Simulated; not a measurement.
Relaxation of MgAl₁₅Ru₁₆

The calculation used an electronic-structure code, DFT PBE, scalar-relativistic, plane waves, PAW. Run with 420 eV cutoff, 4×4×4 k-mesh, Gaussian smearing of 0.10 eV, no spin polarisation.

What was changed: Mg on a Al site (Wyckoff letter a), charge +0, atoms relaxed at the host's cell.

In a supercell of 32 atoms the defect feels its periodic images, and the cell reads as a metal on the mesh, so a level in the gap can't be told from a carrier in the bands.

Spin polarisation was left out.

Command:

```bash
dft run input.yaml --threads 4 --pin off --max-ram 10240MiB --backend cpu --events-out ev --progress --plain --runs-dir out
```

Input:

```yaml
crystal:
  lattice:
    - [6.0083537092, 0.0, -6.0083537092]
    - [6.0083537092, -6.0083537092, 0.0]
    - [0.0, -6.0083537092, -6.0083537092]
  atoms:
    - { symbol: Mg, position: [0.0, 0.0, 1.0] }
    - { symbol: Al, position: [0.0, 0.0, 0.5] }
    - { symbol: Al, position: [0.25, 0.25, 0.25] }
    - { symbol: Al, position: [0.0, 0.5, 0.0] }
    - { symbol: Al, position: [0.5, 0.0, 0.0] }
    - { symbol: Al, position: [0.25, 0.25, 0.75] }
    - { symbol: Al, position: [0.0, 0.5, 0.5] }
    - { symbol: Al, position: [0.5, 0.0, 0.5] }
    - { symbol: Al, position: [0.25, 0.75, 0.25] }
    - { symbol: Al, position: [0.75, 0.25, 0.25] }
    - { symbol: Al, position: [0.5, 0.5, 0.0] }
    - { symbol: Al, position: [0.25, 0.75, 0.75] }
    - { symbol: Al, position: [0.75, 0.25, 0.75] }
    - { symbol: Al, position: [0.5, 0.5, 0.5] }
    - { symbol: Al, position: [0.75, 0.75, 0.25] }
    - { symbol: Al, position: [0.75, 0.75, 0.75] }
    - { symbol: Ru, position: [0.125, 0.125, 0.125] }
    - { symbol: Ru, position: [0.125, 0.125, 0.625] }
    - { symbol: Ru, position: [0.375, 0.375, 0.375] }
    - { symbol: Ru, position: [0.125, 0.625, 0.125] }
    - { symbol: Ru, position: [0.625, 0.125, 0.125] }
    - { symbol: Ru, position: [0.375, 0.375, 0.875] }
    - { symbol: Ru, position: [0.125, 0.625, 0.625] }
    - { symbol: Ru, position: [0.625, 0.125, 0.625] }
    - { symbol: Ru, position: [0.375, 0.875, 0.375] }
    - { symbol: Ru, position: [0.875, 0.375, 0.375] }
    - { symbol: Ru, position: [0.625, 0.625, 0.125] }
    - { symbol: Ru, position: [0.375, 0.875, 0.875] }
    - { symbol: Ru, position: [0.875, 0.375, 0.875] }
    - { symbol: Ru, position: [0.625, 0.625, 0.625] }
    - { symbol: Ru, position: [0.875, 0.875, 0.375] }
    - { symbol: Ru, position: [0.875, 0.875, 0.875] }
basis:
  ecutwfc: 420
  xc_grid: 2
kpoints:
  mp_grid: { grid: [4, 4, 4], shift: [0.0, 0.0, 0.0] }
hamiltonian:
  xc: pbe
scf:
  occupations: { method: gaussian, width: 0.1 }
output:
  forces: true
  stress: false
  eigenvalues: true
  write_density: true
  write_potential: true
  elf: true
  volumetric_format: npy
relax:
  adjacent_minimum: "off"
  f_tol: 0.025
  max_steps: 45
```

F is the free energy.

Steps:

```tsv
step	F − F(1) (eV)	largest force component (eV/Å)
1	0.0000	0.349
2	-0.1093	0.082
3	-0.1133	0.035
4	-0.1138	0.006
```

Relaxed structure:

```xyz
32
Lattice="6.0084 0.0000 -6.0084 6.0084 -6.0084 0.0000 0.0000 -6.0084 -6.0084" Properties=species:S:1:pos:R:3 pbc="T T T"
Mg    0.0000   -6.0084   -6.0084
Al    0.0000   -3.0042   -3.0042
Al    3.0042   -3.0042   -3.0042
Al    3.0042   -3.0042    0.0000
Al    3.0042    0.0000   -3.0042
Al    2.9849   -6.0084   -6.0084
Al    3.0042   -6.0084   -3.0042
Al    3.0042   -3.0042   -6.0084
Al    6.0084   -6.0084   -2.9849
Al    6.0084   -2.9849   -6.0084
Al    6.0084   -3.0042   -3.0042
Al    6.0084   -9.0318   -6.0084
Al    6.0084   -6.0084   -9.0318
Al    6.0084   -6.0084   -6.0084
Al    9.0318   -6.0084   -6.0084
Al    9.0125   -9.0125   -9.0125
Ru    1.5285   -1.5285   -1.5285
Ru    1.5285   -4.4799   -4.4799
Ru    4.5125   -4.5125   -4.5125
Ru    4.4799   -4.4799   -1.5285
Ru    4.4799   -1.5285   -4.4799
Ru    4.5125   -7.5042   -7.5042
Ru    4.5125   -7.5042   -4.5125
Ru    4.5125   -4.5125   -7.5042
Ru    7.5042   -7.5042   -4.5125
Ru    7.5042   -4.5125   -7.5042
Ru    7.5042   -4.5125   -4.5125
Ru    7.5368  -10.4882   -7.5368
Ru    7.5368   -7.5368  -10.4882
Ru    7.5042   -7.5042   -7.5042
Ru   10.4882   -7.5368   -7.5368
Ru   10.4882  -10.4882  -10.4882
```

The run converged. It took 29 s on 4 threads of Intel(R) Xeon(R) 6975P-C (Granite Rapids) (shared host), peak memory 2 GiB.